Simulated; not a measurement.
**AlAs: how the free axis answers a strain**

AlAs, P6_3mc, a = 4.042 Å, c = 6.641 Å. This isn't the usual stable structure of the compound. The program: PBE, PAW, 420 eV, Γ-centred 12×12×4 mesh on 4 atoms, Gaussian smearing 0.02 eV; no spin polarisation. Series: biaxial strain in the a-b plane, c and atoms relaxed; x is the strain in per cent. y is the change of c in per cent of 6.641 Å.

```tsv
x (%)	y (%)
-3.0	?
-2.0	0.95
-1.0	0.48
0.0	0.00
1.0	-0.42
2.0	-0.83
3.0	-1.22
```

Fit y = c1 x + c2 x² to the other rows, say what c1 measures, and predict the missing y.

Least squares on the rows shown. y = −0.4477 x + 0.01434 x². With no stress along c, c1 = −2C13/C33 = -0.448. At x = -3.0 the fit asked for gives 1.47 %. The run gave 1.45 %, so the fit is 0.02 % too high, within twice the rms miss on the fitted rows (0.01 %).

Cost: 14 of the runs behind this (inputs of 4 atoms) needed 8.6 to 48 s of wall time each (median 21 s), on one thread of Arm Neoverse V1 or Intel Xeon at 2.7 GHz. The hosts were shared, so the times are rough. The program was a development build.
